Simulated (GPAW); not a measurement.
# CaF2 (P4/mmm) in GPAW: single point with PBE

Aim: the single point of CaF2 with PBE.

Program: GPAW 26.7.0. These are calculated values, not measurements. Logs are shortened: lines on timing, memory, paths and dates and some standing lists are left out, and cuts for length are marked. The log counts tension as positive stress, the text compression.

## Step 1: Starting point

Symmetry: P4/mmm, No. 123, tetragonal system. Conventional cell: a = 3.750 Å, b = 3.750 Å, c = 3.023 Å, α = 90.00°, β = 90.00°, γ = 90.00°. Ca (site symmetry 4/mmm) is surrounded by 8 F at 2.41 Å. F (site symmetry mmm) has 4 Ca at 2.41 Å and 4 F at 2.65 Å as nearest neighbours.

The cell comes from a database or a generator and needn't be the stable form of this composition.

## Step 2: Single point, PBE

Contents of run.py:

```python
from ase.io import read
from gpaw import PW
from gpaw.dft import DFT

atoms = read('CaF2.cif')

dft = DFT(atoms,
          mode=PW(800),
          xc='PBE',
          kpts={'size': (7, 7, 9), 'gamma': True},
          occupations={'name': 'fermi-dirac', 'width': 0.05},
          nbands=22,
          convergence={'density': 1e-05, 'energy': 1e-05},
          maxiter=150,
          txt='gpaw.txt')
print(f'Energy: {dft.calculate_energy():.6f} eV')
print('Forces (eV/A):')
print(dft.calculate_forces().round(4))
print('Stress (eV/A^3):', dft.calculate_stress().round(6))
dft.write_gpw_file('gs.gpw')
```

Contents of CaF2.cif:

```cif
data_CaF2
_cell_length_a 3.74957300
_cell_length_b 3.74957300
_cell_length_c 3.02289400
_cell_angle_alpha 90.00000000
_cell_angle_beta 90.00000000
_cell_angle_gamma 90.00000000
_space_group_name_H-M_alt 'P1'
_space_group_name_Hall 'P 1'
_space_group_IT_number 1
loop_
_space_group_symop_operation_xyz
'x,y,z'
loop_
_atom_site_label
_atom_site_type_symbol
_atom_site_symmetry_multiplicity
_atom_site_Wyckoff_symbol
_atom_site_fract_x
_atom_site_fract_y
_atom_site_fract_z
_atom_site_occupancy
Ca1 Ca 1 a 0.0000000000 0.0000000000 0.5000000000 1
F1 F 1 a 0.5000000000 0.0000000000 0.0000000000 1
F2 F 1 a 0.0000000000 0.5000000000 0.0000000000 1
```

Potentials or basis: GPAW PAW data sets (gpaw-data 1.2.1), pw.

On the command line:

```bash
$ OMP_NUM_THREADS=1 python run.py
```

gpaw.txt:

```text
Diagonalizing LCAO Hamiltonian
Converting LCAO to pw mode
   .--------.
  /|        |
 * |        |
 | |        |
 Ca.--------.
 |F        /
 *---F----*

Atoms  # Å, Bohr magnetons
|   | symbol |        x |        y |        z |    initial magnetic moments |
|---|--------|----------|----------|----------|-----------------------------|
| 0 |     Ca | 0.000000 | 0.000000 | 1.511447 | ( 0.0000,  0.0000,  0.0000) |
| 1 |      F | 1.874786 | 0.000000 | 0.000000 | ( 0.0000,  0.0000,  0.0000) |
| 2 |      F | 0.000000 | 1.874786 | 0.000000 | ( 0.0000,  0.0000,  0.0000) |

Unit cell  # Å
| periodic |        x |        y |        z |  lengths |    angles |
|----------|----------|----------|----------|----------|-----------|
|      yes | 3.749573 | 0.000000 | 0.000000 | 3.749573 | 90.000000 |
|      yes | 0.000000 | 3.749573 | 0.000000 | 3.749573 | 90.000000 |
|      yes | 0.000000 | 0.000000 | 3.022894 | 3.022894 | 90.000000 |

Number of symmetries: 16
Symmetry operations  # r_c * U_cc + t_c -> r_c
|    | kind |            matrix            |
|----|------|------------------------------|
|  0 |  E   |  1, 0, 0,  0, 1, 0,  0, 0, 1 |
|  1 |  σ   |  1, 0, 0,  0, 1, 0,  0, 0,-1 |
|  2 |  σ   |  1, 0, 0,  0,-1, 0,  0, 0, 1 |
|  3 |  C2  |  1, 0, 0,  0,-1, 0,  0, 0,-1 |
|  4 |  σ   |  0, 1, 0,  1, 0, 0,  0, 0, 1 |
|  5 |  C2  |  0, 1, 0,  1, 0, 0,  0, 0,-1 |
|  6 |  C4  |  0, 1, 0, -1, 0, 0,  0, 0, 1 |
|  7 |  S4  |  0, 1, 0, -1, 0, 0,  0, 0,-1 |
|  8 |  C4  |  0,-1, 0,  1, 0, 0,  0, 0, 1 |
|  9 |  S4  |  0,-1, 0,  1, 0, 0,  0, 0,-1 |
| 10 |  σ   |  0,-1, 0, -1, 0, 0,  0, 0, 1 |
| 11 |  C2  |  0,-1, 0, -1, 0, 0,  0, 0,-1 |
| 12 |  σ   | -1, 0, 0,  0, 1, 0,  0, 0, 1 |
| 13 |  C2  | -1, 0, 0,  0, 1, 0,  0, 0,-1 |
| 14 |  C2  | -1, 0, 0,  0,-1, 0,  0, 0, 1 |
| 15 |  i   | -1, 0, 0,  0,-1, 0,  0, 0,-1 |

BZ-sampling:
  Number of BZ points: 441
  Number of IBZ points: 50

  Monkhorst-Pack size: [7, 7, 9]
  Monkhorst-Pack shift: [0, 0, 0]

K-points  # in reciprocal-cell coordinates
|     |                                coordinates |     weight |
|-----|--------------------------------------------|------------|
|   0 | (  0.00000000,   0.00000000,   0.00000000) | 0.00226757 |
|   1 | (  0.00000000,   0.00000000,   0.11111111) | 0.00453515 |
|   2 | (  0.00000000,   0.00000000,   0.22222222) | 0.00453515 |
|   3 | (  0.00000000,   0.00000000,   0.33333333) | 0.00453515 |
|   4 | (  0.00000000,   0.00000000,   0.44444444) | 0.00453515 |
|   5 | (  0.14285714,   0.00000000,   0.00000000) | 0.00907029 |
|   6 | (  0.14285714,   0.00000000,   0.11111111) | 0.01814059 |
|   7 | (  0.14285714,   0.00000000,   0.22222222) | 0.01814059 |
|   8 | (  0.14285714,   0.00000000,   0.33333333) | 0.01814059 |
|   9 | (  0.14285714,   0.00000000,   0.44444444) | 0.01814059 |
| ... |                                            |            |
|  49 | (  0.42857143,   0.42857143,   0.44444444) | 0.01814059 |

Plane wave coefficients: 2214
Cutoff: 800.0 eV

Spin-components: 1 (collinear spins)
Bands:           22
Projectors:      15
Spin-degeneracy: 2
Datatype:        complex128

Parallelization:
  kpt:    1
  domain: 1
  band:   1

Density:
  Valence electrons: 24.0
  Components: 1
  Grid points: [25 25 20]
  Charge: 0.0  # |e|

Potential:
  Grid points: [25 25 20]

species:
  Ca:
    name:    Calcium
    Z:       20.0
    valence: 10
    core:    10
    charge:  0.0  # [|e|]
    compensation charges:
      type: gauss
      rc: 0.37  # [Å]
      lmax: 2
    cutoffs:
      filter: 2.10  # [Å]
      core: 1.17  # [Å]
    projectors
    | kind |    occ | energy [eV] | rcut [Å] |
    |------|--------|-------------|----------|
    |   3s |  2.000 |     -47.086 |    1.175 |
    |   4s |  2.000 |      -3.766 |    1.175 |
    |   3p |  6.000 |     -28.008 |    1.154 |
    |    p |        |      -0.797 |    1.154 |
    |    d |        |       0.000 |    0.937 |

    Using partial waves for Ca as LCAO basis

  F:
    name:    Fluorine
    Z:       9.0
    valence: 7
    core:    2
    charge:  0.0  # [|e|]
    compensation charges:
      type: gauss
      rc: 0.20  # [Å]
      lmax: 2
    cutoffs:
      filter: 1.14  # [Å]
      core: 0.74  # [Å]
    projectors
    | kind |    occ | energy [eV] | rcut [Å] |
    |------|--------|-------------|----------|
    |   2s |  2.000 |     -29.898 |    0.635 |
    |   2p |  5.000 |     -11.110 |    0.635 |
    |    s |        |      -2.687 |    0.635 |
    |    p |        |      16.102 |    0.635 |
    |    d |        |       0.000 |    0.635 |

    Using partial waves for F as LCAO basis

Reference energy: -23939.030803  # eV

eigensolver:
  PPCG
  Converge bands: occupied
  niter=2

density mixing:
  MSR1-Mixer
  Pratt-step length: 0.05
  Maximum mixing coefficient: 0.75
  Old densities: 10
  SVD Regularization: 0.005
  Good broyden scale: 1.0
  Trust region scale: 1.0
  Backstep threshold: 4.0
  History deletion threshold: 6.0
  Fourier metric: weight=20.0, sigma=0.015

occupation numbers:
  Fermi-Dirac:
    width: 0.0500  # eV

poisson solver:
  ecut: 6400.0  # eV

xc functional:
  name: PBE with 2 nearest neighbor stencil

convergence criteria:
- Maximum integral of absolute [dens]ity change: 1e-05 electrons / valence electron
- Maximum [total energy] change in last 3 cyles: 1e-05 eV / valence electron
- Maximum integral of absolute [eigenst]ate change: 4e-08 eV^2 / valence electron
maximum number of iterations: 150

SCF iterations
|iter     | |      energy | eigst |  dens |
|---------|-|-------------|-------|-------|
|iter:   1| |  -17.477740 | -0.07 |       |
|iter:   2| |  -17.249754 | -2.11 | -1.12 |
|iter:   3| |  -16.623109 | -0.68 | -1.17 |
|iter:   4| |  -16.635040 | -2.72 | -1.60 |
|iter:   5| |  -16.648438 | -3.28 | -1.89 |
|iter:   6| |  -16.648565 | -5.16 | -2.96 |
|iter:   7| |  -16.648608c| -5.68 | -3.33 |
|iter:   8| |  -16.648609c| -7.34 | -4.08 |
|iter:   9| |  -16.648609c| -7.89c| -4.98 |
|iter:  10| |  -16.648609c| -8.20c| -5.44c|
SCF steps: 10
Energy contributions relative to reference atoms: (reference = -23939.030803)

Energy contributions:
  Kinetic:          18.093078
  Coulomb:         -16.180067
  Zero:             -0.397625
  External:          0.000000
  Xc:              -18.163996
  Entropy:           0.000000
  Spinorbit:         0.000000
  ----------------------------
  Free energy:     -16.648609
  Extrapolated:    -16.648609

Forces  # eV/Ang
|        x |       y |       z |
|----------|---------|---------|
|  0.00000 | 0.00000 | 0.00000 |  # Ca   0
| -0.00000 | 0.00000 | 0.00000 |  # F    1
|  0.00000 | 0.00000 | 0.00000 |  # F    2

Stress tensor  # eV/Ang^3
|        x |        y |        z |
|----------|----------|----------|
| 0.008130 | 0.000000 | 0.000000 |
| 0.000000 | 0.008130 | 0.000000 |
| 0.000000 | 0.000000 | 0.008110 |

Writing to gs.gpw (mode='')

  __  _  _
 | _ |_)|_||  |
 |__||  | ||/\| - 26.7.0

Input parameters:
  mode=PW(ecut=800.0),
  convergence={'density': 1e-05, 'energy': 1e-05},
  kpts=MonkhorstPack(size=(7, 7, 9), gamma=True),
  maxiter=150,
  nbands=22,
  occupations=Occupations(name='fermi-dirac', width=0.05),
  xc=XC(name='PBE')
# Writing to gs.gpw (mode='')
```

Wall time 22 s (1 thread of AMD EPYC 7B13 (Zen 3), shared host); peak memory 0.2 GiB.

What came out:

```yaml
Free_energy: -16.6486 eV
Pressure: -1.3 GPa
Band_gap_on_the_k_mesh: 5.22 eV, indirect (least direct gap 5.76 eV)
```

Caveat: an odd mesh through Γ misses points on the zone boundary, where band edges often lie.

## Step 3: For comparison

An earlier run on the cell as given: functional PBE; potentials or basis GPAW PAW data sets (gpaw-data 1.2.1); cutoff 800 eV; basis pw; k mesh 7 × 7 × 9; occupations fermi-dirac, width 0.05 eV; no spin polarisation.

* Pressure: -1.3 GPa
* Band gap on the k mesh: 5.22 eV, indirect (least direct gap 5.76 eV)
